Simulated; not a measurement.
Theory: DFT PBE, scalar-relativistic, plane waves, PAW. All cells share a 420 eV cutoff and Γ-centred k meshes spaced at most about 0.3 Å⁻¹ (about 0.25 or finer for metals, 2π included). No spin polarisation.

Each guess is relaxed in cell and atoms at zero pressure, on a coarse mesh first where it starts far from rest and then on a converged one. The steps can't lower the symmetry of the start, but it can rise. Energies are static (0 K, no zero-point motion).

Two unrelaxed guesses for LaIr₂:

A.

```
CELL_PARAMETERS angstrom
4.10631 0.00000 0.00000
-2.05316 3.55617 0.00000
0.00000 0.00000 4.02269
ATOMIC_POSITIONS crystal
La 0.00000 0.00000 0.00000
Ir 0.33333 0.66667 0.50000
Ir 0.66667 0.33333 0.50000
```

B.

```
CELL_PARAMETERS angstrom
3.72246 0.00000 0.00000
-1.86123 3.22375 0.00000
0.00000 0.00000 4.31390
ATOMIC_POSITIONS crystal
La 0.00000 0.00000 0.00000
Ir 0.33333 0.66667 0.50000
Ir 0.66667 0.33333 0.50000
```

Question: Where do they end, and which end is lower?

Answer: Both fall into one structure. A: P6/mmm at 19.6 Å³/atom → P6/mmm (AlB2 type) at 22.9 Å³/atom; B: P6/mmm at 17.3 Å³/atom → P6/mmm (AlB2 type) at 22.9 Å³/atom. Conventional cell: a = 4.315 Å, c = 4.253 Å. La has 12 Ir at 3.28 Å and 8 La at 4.25–4.32 Å; Ir is surrounded by 3 Ir at 2.49 Å and 6 La at 3.28 Å.

```
La Ir
1.0
     4.31538    0.00000    0.00000
    -2.15769    3.73723    0.00000
     0.00000    0.00000    4.25324
La Ir
1 2
Direct
  0.00000 0.00000 0.00000
  0.33333 0.66667 0.50000
  0.66667 0.33333 0.50000
```

Ends held by symmetry can be saddle points. This end isn't the lowest form computed: that has the cubic Laves (C15) type, space group Fd-3m (No. 227), is reached from a Materials Project cell and lies 179 meV/atom below it. Spin–orbit coupling, which can matter for Ir, is left out. Some types were kept out of the candidates beforehand, so the set may lack a known form.
